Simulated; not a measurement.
Crystal: ZrTiN2.

```
Zr Ti N
1.0
     3.15874    0.00000    0.00000
     0.00000    3.15874    0.00000
     0.00000    0.00000    4.45966
Zr Ti N
1 1 2
Direct
  0.00000 0.00000 0.00000
  0.50000 0.50000 0.50000
  0.50000 0.50000 0.00000
  0.00000 0.00000 0.50000
```

The cell comes from a database or a generator and needn't be the stable form of this composition.

Base run:

| Item | Value |
| --- | --- |
| Program | unnamed code |
| Functional | PBEsol |
| Potentials or basis | all-electron LAPW, non-relativistic |
| Cutoff | 286 eV |
| Density cutoff | 1146 eV |
| Basis error allowed | 0.002 eV/atom |
| k mesh | 8 × 8 × 6 |
| Occupations | fermi-dirac, width 0.05 eV |
| Spin | no spin polarisation |

Its results: pressure -8.6 GPa.

**Question.** The run is repeated on the same cell with these changes: potentials or basis from all-electron LAPW, non-relativistic to all-electron LAPW, scalar-relativistic. What comes out?

**Answer.** Pressure -10.0 GPa.

Caveats: relativity is left out, which matters for the heavier elements (some runs).

Not every run made on this cell is shown here.

Run times: two timed runs behind this (PBEsol band structure; inputs of 4 atoms) needed 22 s of wall time each, on 2 threads of Arm Neoverse V1. Launch command: `dft run input.yaml --threads 2 --pin off --max-ram 8192MiB --backend cpu --events-out ev --progress --plain --runs-dir out`. The hosts were shared, and the program was a development build.
